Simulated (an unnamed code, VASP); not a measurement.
# One calculation of NbH2, two programs

File INCAR:

```
PREC     = Accurate       # precision mode
ENCUT    = 520            # plane-wave cutoff, eV
EDIFF    = 1E-7           # SCF threshold, eV
ISMEAR   = -1             # smearing method
SIGMA    = 0.05           # smearing width, eV
LREAL    = False          # projectors in reciprocal space
LASPH    = True           # aspherical terms in the spheres
NELM     = 100            # most SCF steps
ALGO     = Normal         # electronic algorithm
ISIF     = 2              # what is computed and relaxed
LWAVE    = False          # write WAVECAR
LCHARG   = False          # write CHGCAR
GGA      = PE             # functional
NBANDS   = 14             # bands
```

Contents of KPOINTS:

```
Automatic mesh
0
Gamma
  10 10 10
```

File POSCAR:

```
NbH2
1.0
    0.0000000000      2.3262466544      2.3262466544
    2.3262466544      0.0000000000      2.3262466544
    2.3262466544      2.3262466544      0.0000000000
Nb H
1 2
Direct
    0.0000000000      0.0000000000      0.0000000000
    0.7500000000      0.7500000000      0.7500000000
    0.2500000000      0.2500000000      0.2500000000
```

The input input.yaml:

```yaml
crystal:
  lattice:
    - [0.0, 2.3262466544, 2.3262466544]
    - [2.3262466544, 0.0, 2.3262466544]
    - [2.3262466544, 2.3262466544, 0.0]
  atoms:
    - { symbol: Nb, position: [0.0, 0.0, 0.0] }
    - { symbol: H, position: [0.75, 0.75, 0.75] }
    - { symbol: H, position: [0.25, 0.25, 0.25] }
hamiltonian:
  xc: pbe
  pseudopotentials: { kind: paw }
kpoints:
  mp_grid: { grid: [10, 10, 10] }
scf:
  occupations: { method: fermi_dirac, width: 0.05 }
output:
  forces: true
  stress: true
  eigenvalues: true
```

Change from the starting cell: volume scaled by 1.06.

Alike in both runs: task single point; functional PBE; k mesh 10 × 10 × 10; occupations fermi-dirac, width 0.05 eV; no spin polarisation.

|  | VASP | unnamed code |
| --- | --- | --- |
| version | VASP 6.6.1 | unnamed code |
| potentials or method | VASP PAW PBE potentials, release 64 (Nb_sv, H) | unnamed-code PAW |
| plane-wave cutoff (eV) | 520 | 420 |
| valence electrons in the cell | 15 | 15 |

VASP gave:

| Property | Result |
| --- | --- |
| gap on the k mesh at the Fermi level (eV) | none |
| pressure (GPa) | -10.0 |

What did the unnamed code give for the same quantities?

gap on the k mesh at the Fermi level (eV): none; pressure (GPa): -9.6.

A gap of «none» marks a metal or a gap that the smearing closes. With one functional, cell and mesh, what is left measures potentials, basis and numerics.

Run times:

|  | VASP | unnamed code |
| --- | --- | --- |
| wall time | not given | 0.92 s |
| run on | 1 core | 2 threads |
| processor | AMD EPYC 7R43 (Zen 3) | Arm Neoverse N1 |
| launch command | `mpirun -np 1 vasp_std > vasp.out` | `dft run input.yaml --threads 2 --pin off --max-ram 5120MiB --backend cpu --events-out ev --progress --plain --runs-dir out` |

Each run was timed once on a host shared with other jobs, which can slow it. A run may also have computed things that aren't shown. The unnamed code was a development build. These times show the scale of the cost.
